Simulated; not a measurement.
## ScFe2: computed properties

Computed with DFT PBE, scalar-relativistic, plane waves, PAW.

Cutoff 420 eV; k points 10×10×10 on the computed 6-atom cell (Γ-centred); Gaussian smearing, width 0.10 eV; collinear spin from starting moments -0.44 -0.44 1.91 1.91 1.91 1.91 μB.

The structure is relaxed at this level of theory with its symmetry kept. Whether it is the stable form of this composition wasn't checked.

```cif
data_structure
_symmetry_space_group_name_H-M 'Fd-3m:1'
_symmetry_Int_Tables_number 227
_cell_length_a 6.9556
_cell_length_b 6.9556
_cell_length_c 6.9556
_cell_angle_alpha 90.000
_cell_angle_beta 90.000
_cell_angle_gamma 90.000
_cell_volume 336.52
loop_
_atom_site_label
_atom_site_type_symbol
_atom_site_symmetry_multiplicity
_atom_site_Wyckoff_symbol
_atom_site_fract_x
_atom_site_fract_y
_atom_site_fract_z
_atom_site_occupancy
Sc1 Sc 8 a 0.50000 0.00000 0.50000 1
Fe1 Fe 16 d 0.12500 0.62500 0.12500 1
```

Task: Formation energy from the elements' standard states (uncorrected)?

Result: -0.277 eV/atom.

Task: Density of states at the Fermi level?

Result: 3.92 states/eV per cell.

Task: Löwdin character within 0.5 eV of the Fermi level?

Result: Fe 3d 69 %, Sc 3d 18 %, unprojected 6 %.

Task: Bulk modulus?

Result: 129 GPa.

Task: Its pressure derivative?

Result: 5.1.

Task: Bader charges (e)?

Result: Sc (2 in the cell) 1.36, Fe (4 in the cell) -0.68.

Task: Total moment?

Result: 5.43 μB per cell.

Task: Site moments (μB; atoms counted from 1 over the whole cell)?

Result: Sc (atom 1) -0.40, Sc (atom 2) -0.40, Fe (atom 3) 1.74, Fe (atom 4) 1.74, Fe (atom 5) 1.74, Fe (atom 6) 1.74.

Only this magnetic start was tried.

Run times: 11 of the runs behind this took 8.8 s to 2.7 min of wall time each (median 43 s), on one thread (processor not recorded). For example: PBE single point (7 runs), 36 to 46 s each; PBE cell relaxation, 2.7 min. The times give a sense of scale, and aren't a controlled comparison. The program was a development build.
